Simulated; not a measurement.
# Calculated with an electronic-structure code: SrPd$_{2}$, settings compared

Launch command:

```bash
dft run input.yaml --threads 1 --pin off --max-ram 2560MiB --backend cpu --events-out ev --progress --plain --runs-dir out
```

The input file (plane waves):

```yaml
crystal:
  lattice:
    - [0.0, 3.883349, 3.883349]
    - [3.883349, 0.0, 3.883349]
    - [3.883349, 3.883349, 0.0]
  atoms:
    - { symbol: Pd, position: [0.625, 0.625, 0.625] }
    - { symbol: Pd, position: [0.125, 0.625, 0.625] }
    - { symbol: Pd, position: [0.625, 0.625, 0.125] }
    - { symbol: Pd, position: [0.625, 0.125, 0.625] }
    - { symbol: Sr, position: [0.0, 0.0, 0.0] }
    - { symbol: Sr, position: [0.25, 0.25, 0.25] }
  symmetry: { tolerance: 0.0003 }
kpoints:
  mp_grid: { grid: [4, 4, 4], shift: [0, 0, 0] }
magnetization:
  spin_polarized: false
scf:
  occupations: { method: fermi_dirac }
hamiltonian:
  pseudopotentials: { kind: paw }
  xc: pbe
basis:
  ecutwfc: 420
output:
  forces: true
  stress: true
  eigenvalues: true
```

Origin of the cell: a database entry, scaled a little.

The smearing width isn't typed, so it takes its default of 0.1 eV.

Output of this run (shortened):

```
Pseudopotentials: kind: paw
Pseudopotential: Pd, paw, valence charge 18, recommended cutoff 420 eV (normal), Pd.paw
Pseudopotential: Sr, paw, valence charge 10, recommended cutoff 420 eV (normal), Sr.paw
Functional definition: PBE
  exchange = pbe_x(kappa = kappa, mu = beta*pi^2/3)
  correlation = pbe_c(beta = beta)
Crystal: 6 atoms, lattice volume = 117.125 Å³
Basis set: ecut = 420 eV, 2277 PW (Γ), exchange–correlation on 80×80×80 points (8 copies of the dense FFT grid, shifted against one another)
Bands: 56, of which v1, the nominal top of the filled ones, is band 46 counted from 1 (45 counted from 0)
Symmetry: 48 space group operations
Space group: Fd-3m (ITA 227), of the structure as read, at distance tolerance 1.5e-3 Å
k-points: 8 of 64
[… 4 lines left out …]
Initial density: superposition of atomic densities (neutral atoms: chi_scale 0, normalization atom), corrected by the library's trained network
Functional: x = pbe(κ = 0.804, μ = 0.219515), c = pbe(β = 0.066725)
SCF iter   1: F=—  HF=-34983.567783 eV  Δρ=3.60e-3  dr2=8.22e-3
SCF iter   2: F=—  HF=-34983.577002 eV  Δρ=2.18e-3  dr2=4.68e-3
SCF iter   3: F=—  HF=-34983.576627 eV  Δρ=1.07e-3  dr2=9.26e-4
SCF iter   4: F=—  HF=-34983.576554 eV  Δρ=1.52e-4  dr2=2.73e-5
SCF iter   5: F=—  HF=-34983.576552 eV  Δρ=5.78e-5  dr2=4.12e-6
SCF iter   6: F=—  HF=-34983.576552 eV  Δρ=1.29e-5  dr2=2.36e-7
SCF iter   7: F=-34983.576552 eV  HF=-34983.576552 eV  Δρ=4.64e-6  dr2=6.92e-8
SCF 1 converged in 7 iterations: F = -34983.576552 eV  dr2 = 6.92e-8
SCF converged after 7 iterations
Free energy (F): -34983.576552 eV
Harris-Foulkes:  -34983.576552 eV  (|F-HF|=5.98e-8)
Internal energy: -34983.488076 eV  (E = F + TS)
E sigma→0 (E₀):  -34983.532314 eV
Entropy (-TS):   -0.088476 eV (-14.746 meV/atom)
Fermi energy:    15.209415 eV
--- Per-component energies (eV) ---
  E_band       = -931.849082
  E_kinetic    = 2559.523992
  E_local      = -10942.690733  (includes V_loc(G=0)·N_el)
  E_nonlocal   = 1269.984337
  E_hartree    = 4380.825417
  E_xc         = -1027.003960
  E_vxc        = -1178.023392  (∫ρ·V_xc dr)
  E_paw        = -20391.306222  (= ΣΔE_a)
  E_vpaw       = -1402.267892  (= ΣTr[D̂ρ^β])
  E_aug_tail   = 0.000859  (compensation charges beyond the density's cutoff)
  E_ewald      = -10832.821766
  E_smearing   = -0.088476  (= −TS)
  Σ components = -34983.576552   (vs F -34983.576552, Δ=0.00e0)
--- Forces (eV/Å), atoms counted from 1 ---
  atom   1  Pd     0.000000    -0.000000    -0.000000
  atom   2  Pd     0.000000    -0.000000    -0.000000
  atom   3  Pd     0.000000    -0.000000     0.000000
  atom   4  Pd     0.000000    -0.000000    -0.000000
  atom   5  Sr    -0.000000     0.000000     0.000000
  atom   6  Sr    -0.000000     0.000000     0.000000
  max |Σ_I F_I| component: 5.78e-19 eV/Å
--- Stress (GPa, compression-positive) ---
        5.636095       0.000000      -0.000000
        0.000000       5.636095       0.000000
        0.000000       0.000000       5.636095
  P = ⅓ Tr σ = 5.6361 GPa (56.361 kbar)
```

The same input was run again with these changes:

1. `crystal.symmetry` { tolerance: 0.0003 } → { detect: false }; `basis.ecutwfc` 420 → "450 eV"; typed moments: none
2. `hamiltonian.dispersion` default → d4
3. `scf.mixing.algorithm` default → msr1; `scf.mixing.beta` default → 0.05; `basis.xc_grid` default → 2
4. `crystal.lattice` scaled; `scf.max_iter` default → 80

| run | end | SCF iterations | P (GPa) | max force component (eV/Å) | moment (μB) | ΔE(σ→0) (meV/atom) |
| --- | --- | --- | --- | --- | --- | --- |
| base | converged | 7 | 5.64 | 0.000 | – | 0 |
| 1 | converged | 8 | 5.63 | 0.000 | – | -0.58 |
| 2 | converged | 7 | 2.99 | 0.000 | – | – |
| 3 | converged | 12 | 5.64 | 0.000 | – | 0.00 |
| 4 | converged | 9 | -0.88 | 0.000 | – | – |

Energies are compared only where functional, datasets, charge and starting cell are the same.

Not properties of the system: run 4 (a lattice typed in bohr).

Caveats of the base run: the k mesh is coarse if the cell is a metal.

Time of the base run: 2.5 s on 1 thread of Arm Neoverse V2 (shared host), peak memory 0.36 GiB, from the program's own first density.
